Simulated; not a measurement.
Debugging a calculation of TiO

Someone meant to compute TiO with r2SCAN, plane waves and PAW and wrote this input.

```yaml
crystal:
  lattice:
    - [2.8516080131, 0.0, 0.0]
    - [-1.4258040066, 2.469564981, 0.0]
    - [0.0, 0.0, 5.567503]
  atoms:
    - { symbol: Ti, position: [0.3333333333, 0.6666666667, 0.25] }
    - { symbol: Ti, position: [0.6666666667, 0.3333333333, 0.75] }
    - { symbol: O, position: [0.0, 0.0, 0.0] }
    - { symbol: O, position: [0.0, 0.0, 0.5] }
basis:
  ecutwfc: 500
kpoints:
  mp_grid: { grid: [18, 18, 8] }
hamiltonian:
  xc: r2scan
scf:
  occupations: { method: gaussian, width: 0.1 }
  max_iter: 3
output:
  forces: true
  stress: true
  eigenvalues: true
```

Command:

```bash
dft run input.yaml --threads 1 --pin off --max-ram 2560MiB --backend cpu --events-out ev --progress --plain --runs-dir out
```

Output, shortened (HF is the Harris–Foulkes energy, dr2 the density residual in eV):

```text
Pseudopotential: Ti, paw, valence charge 12, recommended cutoff 500 eV (meta_gga)
Pseudopotential: O, paw, valence charge 6, recommended cutoff 500 eV (meta_gga)
Crystal: 4 atoms, lattice volume = 39.208 Å³
Basis set: ecut = 500 eV, 1005 PW (Γ), exchange–correlation on 96×96×180 points (64 copies of the dense FFT grid, shifted against one another)
Bands: 22, of which v1, the nominal top of the filled ones, is band 18 counted from 1 (17 counted from 0)
Symmetry: 24 space group operations
Space group: P63/mmc (ITA 194), of the structure as read, at distance tolerance 3.4e-5 Å
k-points: 185 of 2592
PAW frozen core: Ti, regenerated for the run's functional (the file was generated under x = pbe(κ = 0.804, μ = 0.2195), c = pbe(β = 0.0667))
PAW frozen core: O, regenerated for the run's functional (the file was generated under x = pbe(κ = 0.804, μ = 0.2195), c = pbe(β = 0.0667))
Initial density: superposition of atomic densities, corrected by the library's trained network
SCF iter   1: HF=-6151.233143 eV  Δρ=2.38e-2  dr2=1.66e-1  dr2_τ=1.96e-1
SCF iter   2: HF=-6151.480295 eV  Δρ=1.10e-2  dr2=2.05e-2  dr2_τ=3.27e-3
SCF iter   3: HF=-6151.487051 eV  Δρ=4.64e-3  dr2=3.02e-3  dr2_τ=4.09e-4
Error: did not converge after 3 iterations: dr2 = 3.02e-3 (threshold 1.00e-7), under the density mixer `msr1`, which `scf.mixing.algorithm: auto` chose by the deck's other keys (type `scf.mixing.algorithm: msr1` to keep it); raise `scf.max_iter`, which need not help a stalled SCF …
```

Question: What is wrong, and how is it cured?

Answer: The fault is too few SCF iterations allowed. The limit came before the density residual met its threshold. The cure is a higher or no limit.

The change to the input:

```diff
 scf:
-  max_iter: 3
```

With the mended input the run converges and gives a pressure of -5.33 GPa, no gap.

The mended run took 22 s on 1 thread of Arm Neoverse V2 (shared host), peak memory 0.53 GiB.

This form isn't the usual stable structure of the compound.